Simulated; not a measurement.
**Relaxation of EuMg₂Sb₂, step by step**

Level of theory: DFT, PBE, scalar-relativistic, collinear spin; plane waves to 420 eV with PAW datasets, Γ-centred 8×8×4 mesh, 0.05 eV Gaussian smearing. The datasets are the program's generated set soft_2.

The chain of runs began from a cell as deposited in COD, expanded in volume.

```yaml
crystal:
  lattice:
    - [4.7105984381, 0.0, 0.0]
    - [-2.355299219, 4.0794979143, 0.0]
    - [0.0, 0.0, 7.7496613181]
  atoms:
    - { symbol: Eu, position: [0.0, 0.0, 0.0], spin: 7.0 }
    - { symbol: Mg, position: [0.3333333333, 0.6666666667, 0.6308] }
    - { symbol: Mg, position: [0.6666666667, 0.3333333333, 0.3692] }
    - { symbol: Sb, position: [0.6666666667, 0.3333333333, 0.7471] }
    - { symbol: Sb, position: [0.3333333333, 0.6666666667, 0.2529] }
basis:
  ecutwfc: 420
  ecutrho_ratio: 4
kpoints:
  mp_grid: { grid: [8, 8, 4] }
hamiltonian:
  xc: pbe
scf:
  occupations: { method: gaussian, width: 0.05 }
output:
  forces: true
  stress: true
  eigenvalues: true
  populations: true
magnetization:
  spin_polarized: true
relax:
  f_tol: 0.01
  max_steps: 60
  cell: { stress_tol: 0.04 }
```

Launched as:
```sh
dft run input.yaml --threads 4 --pin off --max-ram 7168MiB --backend cpu --events-out ev --progress --plain --runs-dir out
```

Positions (Å) and forces (eV/Å) at the first step:

```xyz
5
Lattice="4.711 0.000 0.000 -2.355 4.079 0.000 0.000 0.000 7.750" Properties=species:S:1:pos:R:3:forces:R:3 pbc="T T T"
Eu    0.000    0.000    0.000    0.000    0.000    0.000
Mg    0.000    2.720    4.888    0.000    0.000   -0.010
Mg    2.355    1.360    2.861    0.000    0.000    0.010
Sb    2.355    1.360    5.790    0.000    0.000    0.113
Sb    0.000    2.720    1.960    0.000    0.000   -0.113
```

**Question.** Where does the relaxation end?

**Answer.** After 4 further evaluations the energy is 1.0 meV/atom lower and the largest force component 0.001 eV/Å; space group P-3m1.
```xyz
5
Lattice="4.726 0.000 0.000 -2.363 4.093 0.000 0.000 0.000 7.672" Properties=species:S:1:pos:R:3 pbc="T T T"
Eu    0.000    0.000    0.000
Mg    0.000    2.728    4.843
Mg    2.363    1.364    2.828
Sb    2.363    1.364    5.757
Sb    0.000    2.728    1.915
```

The course:

```tsv
step	E − E(end) (meV/atom)	largest force component (eV/Å)	P (GPa)	a (Å)	b (Å)	c (Å)	accepted
1	0.98	0.113	-0.01	4.711	4.711	7.750	yes
2	0.22	0.082	-0.11	4.725	4.725	7.685	yes
3	-0.02	0.007	-0.04	4.726	4.726	7.677	yes
4	-0.03	0.001	-0.01	4.726	4.726	7.672	yes
5	0.00	0.001	-0.01	4.726	4.726	7.672	yes
```

Late in the path the plane-wave basis is renewed for the changed cell, which shifts energy and pressure at the same geometry (Pulay error), so rows before the renewal hold an offset.

Step 2 in full:

```xyz
5
Lattice="4.725 0.000 0.000 -2.362 4.092 0.000 0.000 0.000 7.685" Properties=species:S:1:pos:R:3:forces:R:3 pbc="T T T"
Eu    0.000    0.000    0.000    0.000    0.000    0.000
Mg    0.000    2.728    4.849    0.000    0.000   -0.005
Mg    2.362    1.364    2.836    0.000    0.000    0.005
Sb    2.362    1.364    5.779    0.000    0.000   -0.082
Sb    0.000    2.728    1.906    0.000    0.000    0.082
```

It ran for 49 s on 4 threads of Arm Neoverse V2, on a shared host, peak memory 0.75 GiB.

 Spin–orbit coupling, which matters for such heavy elements, is left out.
